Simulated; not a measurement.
Notes on Al4C3

```xyz
7
Lattice="0.0000 -1.7188 2.9002 0.6588 -1.5875 -2.9002 8.6250 0.0000 0.0000" Properties=species:S:1:pos:R:3 pbc="T T T"
Al    1.3806   -1.4436   -0.8556
C     3.2470   -1.0717   -0.6351
Al    3.8267   -2.6749    0.3741
Al    7.9278   -1.8577    0.8584
C     5.9878   -2.2443    0.6293
C     0.0000    0.0000    0.0000
Al    5.4080   -0.6411   -0.3799
```

The numbers come from plane-wave PAW DFT: PBE, no spin polarisation, 420 eV, 8×8×8 Γ-centred k points, fermi-dirac occupations (width 0.1 eV). Nothing was relaxed.

(1) Where is the largest force?

(2) Is it stable against the elements?

(3) What is the character of the valence top and the conduction bottom?

(4) Metal or insulator? Give the gap.

(5) What does the stress say?

Origin: a database entry at a rescaled volume. Caveats: atoms or cell far from equilibrium.

Answers

(1) The largest is on Al4: 1.69 eV/Å, components (-1.65, -0.33, -0.19). It makes 0° with the line to a nearest neighbour, C5 at 1.99 Å, pointing towards it.

(2) -0.07 eV an atom against the elements' usual phases (free molecules for gases, crystals otherwise, with no correction for O₂ or N₂), so it is bound against them; other compounds may still compete. Relaxing would lower it.

(3) Within 0.7 eV of the edges, the states project mainly on C p (86 %) below the gap and on Al p (48 %) and C s (22 %) above it.

(4) The gap is 0.90 eV, indirect (the least direct gap found is 1.60 eV).

(5) The pressure is -2.1 GPa (compression positive), so with the atoms held at these fractions the cell would first shrink; the forces are large, so a full relaxation may end otherwise.

The run behind this (7 atoms in its input) took 11 s of wall time on one thread (processor not recorded). The program was a development build.
